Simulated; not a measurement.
**Settings compared: Yb2SeO2**

Input:

```yaml
crystal:
  lattice:
    - [1.902373, 3.295005, 0.0]
    - [-1.902373, 3.295005, 0.0]
    - [0.0, 0.0, 6.774895]
  atoms:
    - { symbol: Se, position: [0.0, 0.0, 0.0] }
    - { symbol: O, position: [0.3333, 0.3334, 0.62] }
    - { symbol: O, position: [0.6667, 0.6666, 0.38] }
    - { symbol: Yb, position: [0.3333, 0.3334, 0.29] }
    - { symbol: Yb, position: [0.6667, 0.6666, 0.71] }
  symmetry: { tolerance: 0.0003 }
kpoints:
  mp_grid: { grid: [6, 6, 3], shift: [0, 0, 0] }
magnetization:
  spin_polarized: false
scf:
  occupations: { method: fermi_dirac }
hamiltonian:
  pseudopotentials: { kind: paw }
  xc: pbe
basis:
  ecutwfc: 420
output:
  forces: true
  stress: true
  eigenvalues: true
  write_density: true
  write_potential: true
  elf: true
  volumetric_format: npy
```

Run with:

```bash
dft run input.yaml --threads 1 --pin off --max-ram 2560MiB --backend cpu --events-out ev --progress --plain --runs-dir out
```

Origin of the cell: a database entry, scaled a little.

The smearing width isn't typed, so it takes its default of 0.1 eV.

Output of this run (shortened):

```
SCF iter   1: F=—  HF=-34201.773137 eV  Δρ=5.27e-3  dr2=2.57e-2  defer=12
SCF iter   2: F=—  HF=-34201.770684 eV  Δρ=6.60e-3  dr2=3.31e-2  defer=24
SCF iter   3: F=—  HF=-34201.765809 eV  Δρ=2.07e-3  dr2=2.54e-3  defer=24
SCF iter   4: F=—  HF=-34201.766840 eV  Δρ=2.64e-3  dr2=1.69e-3  defer=24
SCF iter   5: F=—  HF=-34201.765664 eV  Δρ=2.06e-3  dr2=3.48e-3  defer=24
SCF iter   6: F=—  HF=-34201.765337 eV  Δρ=9.31e-4  dr2=7.06e-4  defer=24
SCF iter   7: F=—  HF=-34201.765271 eV  Δρ=3.32e-4  dr2=8.35e-5  defer=24
SCF iter   8: F=—  HF=-34201.765126 eV  Δρ=7.51e-5  dr2=9.74e-6  defer=24
SCF iter   9: F=—  HF=-34201.765125 eV  Δρ=4.33e-5  dr2=2.52e-6  defer=24
SCF iter  10: F=—  HF=-34201.765125 eV  Δρ=1.53e-5  dr2=4.43e-7  defer=24
SCF iter  11: F=-34201.765125 eV  HF=-34201.765125 eV  Δρ=3.25e-6  dr2=7.29e-9
SCF 1 converged in 11 iterations: F = -34201.765125 eV  dr2 = 7.29e-9
SCF converged after 11 iterations
Free energy (F): -34201.765125 eV
Harris-Foulkes:  -34201.765125 eV  (|F-HF|=5.78e-9)
Internal energy: -34201.339896 eV  (E = F + TS)
E sigma→0 (E₀):  -34201.552510 eV
Entropy (-TS):   -0.425229 eV (-85.046 meV/atom)
Fermi energy:    11.782839 eV
--- Per-component energies (eV) ---
  E_band       = -191.514876
  E_kinetic    = 1203.683451
  E_local      = -14147.270633  (includes V_loc(G=0)·N_el)
  E_nonlocal   = 534.211404
  E_hartree    = 6242.587253
  E_xc         = -593.177222
  E_vxc        = -712.644254  (∫ρ·V_xc dr)
  E_paw        = -16895.915184  (= ΣΔE_a)
  E_vpaw       = 445.326898  (= ΣTr[D̂ρ^β])
  E_aug_tail   = 0.004255  (compensation charges beyond the density's cutoff)
  E_ewald      = -10545.463221
  E_smearing   = -0.425229  (= −TS)
  Σ components = -34201.765125   (vs F -34201.765125, Δ=0.00e0)
--- Forces (eV/Å), atoms counted from 1 ---
  atom   1  Se     0.000000     0.000000     0.000000
  atom   2  O     -0.000000     0.000000     0.778278
  atom   3  O      0.000000     0.000000    -0.778278
  atom   4  Yb    -0.000000     0.000000     0.785869
  atom   5  Yb     0.000000    -0.000000    -0.785869
  max |Σ_I F_I| component: 7.40e-17 eV/Å
--- Stress (GPa, compression-positive) ---
       -0.964389      -0.000000      -0.000000
       -0.000000      -0.964389       0.000000
       -0.000000       0.000000       2.753236
  P = ⅓ Tr σ = 0.2748 GPa (2.748 kbar)
```

The same input was run again with these changes:

1. `scf.algorithm` default → density_mixing; `kpoints.mp_grid.grid` [6, 6, 3] → [2, 2, 1]
2. `basis.ecutrho_ratio` default → 6; `kpoints.mp_grid.grid` [6, 6, 3] → [9, 9, 4]
3. `hamiltonian.pseudopotentials` { kind: paw } → { kind: nc, accuracy: standard }; `kpoints.mp_grid.grid` [6, 6, 3] → [4, 4, 2]
4. `basis.ecutwfc` 420 → "200 eV"; `scf.algorithm` default → density_mixing

| run | end | SCF iterations | P (GPa) | max force component (eV/Å) | moment (μB) | ΔE(σ→0) (meV/atom) |
| --- | --- | --- | --- | --- | --- | --- |
| base | converged | 11 | 0.27 | 0.786 | – | 0 |
| 1 | converged | 11 | 1.10 | 0.939 | – | 63.92 |
| 2 | converged | 11 | 0.27 | 0.785 | – | 0.63 |
| 3 | input refused | 0 | – | – | – | – |
| 4 | converged | 15 | 6.09 | 1.133 | – | 7029.27 |

Energies are compared only where functional, datasets, charge and starting cell are the same.

Not properties of the system: run 1 (too coarse or loose: `kpoints.mp_grid.grid` = [2, 2, 1]), run 4 (too coarse or loose: `basis.ecutwfc` = "200 eV").

Caveats of the base run: f shells without a U or exact exchange are poorly placed; no spin polarisation, so a magnetic state may lie lower; no spin-orbit coupling, though heavy elements are present; the k mesh is coarse if the cell is a metal.

Run 4: the cutoff lies below the datasets' advice.

Time of the base run: 6.8 s of wall time on 1 CPU thread(s) of a shared host, from the program's own first density.
